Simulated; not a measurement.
**ZrO: relativistic levels of theory**

Aim: hold the cell of ZrO and change the physics step by step: no relativity; spin-orbit coupling on; inner shells corrected to Dirac's equation.

Computed with an electronic-structure code (DFT, at the level named in each step, unless a step's input says otherwise).

**1. The system as given**

The structure is cubic, space group Fm-3m (No. 225). The conventional cell has a = 4.620 Å, b = 4.620 Å, c = 4.620 Å, α = 90.00°, β = 90.00°, γ = 90.00°. Around Zr (site symmetry m-3m) lie 6 O at 2.31 Å. O (site symmetry m-3m) has 6 Zr at 2.31 Å as nearest neighbours.

Coordinates:

```cif
data_structure
_symmetry_space_group_name_H-M 'Fm-3m'
_symmetry_Int_Tables_number 225
_cell_length_a 4.6200
_cell_length_b 4.6200
_cell_length_c 4.6200
_cell_angle_alpha 90.000
_cell_angle_beta 90.000
_cell_angle_gamma 90.000
_cell_volume 98.61
loop_
_atom_site_label
_atom_site_type_symbol
_atom_site_symmetry_multiplicity
_atom_site_Wyckoff_symbol
_atom_site_fract_x
_atom_site_fract_y
_atom_site_fract_z
_atom_site_occupancy
Zr1 Zr 4 a 0.00000 0.00000 0.00000 1
O1 O 4 b 0.50000 0.00000 0.00000 1
```

The file gives the conventional cell by its symmetry; the runs use the cell typed in the input.

The cell comes from a crystallographic database entry that wasn't checked; take it as a given geometry, which may be far from equilibrium.

Atoms are numbered in the order of the input: Zr1, O2.

**2. No relativity, LAPW**

input.yaml reads:

```yaml
crystal:
  lattice:
    - [0.0, 2.31, 2.31]
    - [2.31, 0.0, 2.31]
    - [2.31, 2.31, 0.0]
  atoms:
    - { symbol: Zr, position: [0.0, 0.0, 0.0] }
    - { symbol: O, position: [0.5, 0.5, 0.5] }
kpoints:
  mp_grid: { grid: [11, 11, 11] }
  band_path:
    path:
      - [0.0, 0.0, 0.0]
      - [0.5, 0.0, 0.5]
      - [0.625, 0.25, 0.625]
      - [0.375, 0.375, 0.75]
      - [0.0, 0.0, 0.0]
      - [0.5, 0.5, 0.5]
      - [0.5, 0.25, 0.75]
      - [0.5, 0.0, 0.5]
    npoints: 5
scf:
  occupations: { method: fermi_dirac, width: 0.03 }
hamiltonian:
  xc: pbe
  pseudopotentials:
    kind: all_electron
    lapw: { basis_error: 0.001 }
    relativity: none
output:
  forces: true
  stress: true
  eigenvalues: true
```

**3. Spin-orbit coupling on, LAPW**

Changes to input.yaml since step 2:

```diff
@@ -25,6 +25,3 @@
   xc: pbe
-  pseudopotentials:
-    kind: all_electron
-    lapw: { basis_error: 0.001 }
-    relativity: none
+  pseudopotentials: { kind: all_electron, lapw: { basis_error: 0.001 } }
 output:
@@ -33 +30,4 @@
   eigenvalues: true
+magnetization:
+  noncollinear: true
+  spin_orbit: true
```

**4. Spin-orbit coupling on, PAW**

Changes to input.yaml since step 3:

```diff
@@ -25,3 +25,3 @@
   xc: pbe
-  pseudopotentials: { kind: all_electron, lapw: { basis_error: 0.001 } }
+  pseudopotentials: { kind: paw_fr }
 output:
@@ -30,2 +30,3 @@
   eigenvalues: true
+  efg: { contact_densities: true }
 magnetization:
```

**5. Inner shells corrected to Dirac's equation, LAPW**

input.yaml reads:

```yaml
crystal:
  lattice:
    - [0.0, 2.31, 2.31]
    - [2.31, 0.0, 2.31]
    - [2.31, 2.31, 0.0]
  atoms:
    - { symbol: Zr, position: [0.0, 0.0, 0.0] }
    - { symbol: O, position: [0.5, 0.5, 0.5] }
kpoints:
  mp_grid: { grid: [11, 11, 11] }
scf:
  occupations: { method: fermi_dirac, width: 0.03 }
hamiltonian:
  xc: pbe
  pseudopotentials:
    kind: all_electron
    lapw: { basis_error: 0.001 }
    dirac_shells: { Zr: ["3p", "3d"] }
output:
  forces: true
  stress: true
  eigenvalues: true
```

(Steps that only read results are left out.)

Q: Predict the outcome of this session. Wanted: pressure, no relativity, LAPW; pressure, spin-orbit coupling on, LAPW; pressure, inner shells corrected to Dirac's equation, LAPW.

**Answer**, as computed:

| quantity | value |
| --- | --- |
| pressure, no relativity, LAPW | -2.51 GPa |
| pressure, spin-orbit coupling on, LAPW | -3.01 GPa |
| pressure, inner shells corrected to Dirac's equation, LAPW | -3.01 GPa |

What this shows: Going from no relativity to the scalar-relativistic run with inner shells corrected to Dirac's equation moves the pressure by -0.50 GPa; the heaviest element has Z = 40. From that run, spin-orbit coupling moves the pressure by less than 0.01 GPa. With spin-orbit coupling: in pressure, PAW differs from LAPW by -0.02 GPa.

Time and hardware: 4 timed runs behind this (inputs of 2 atoms) needed 12 to 86 s of wall time each, on one thread (processor not recorded). The program was a development build.
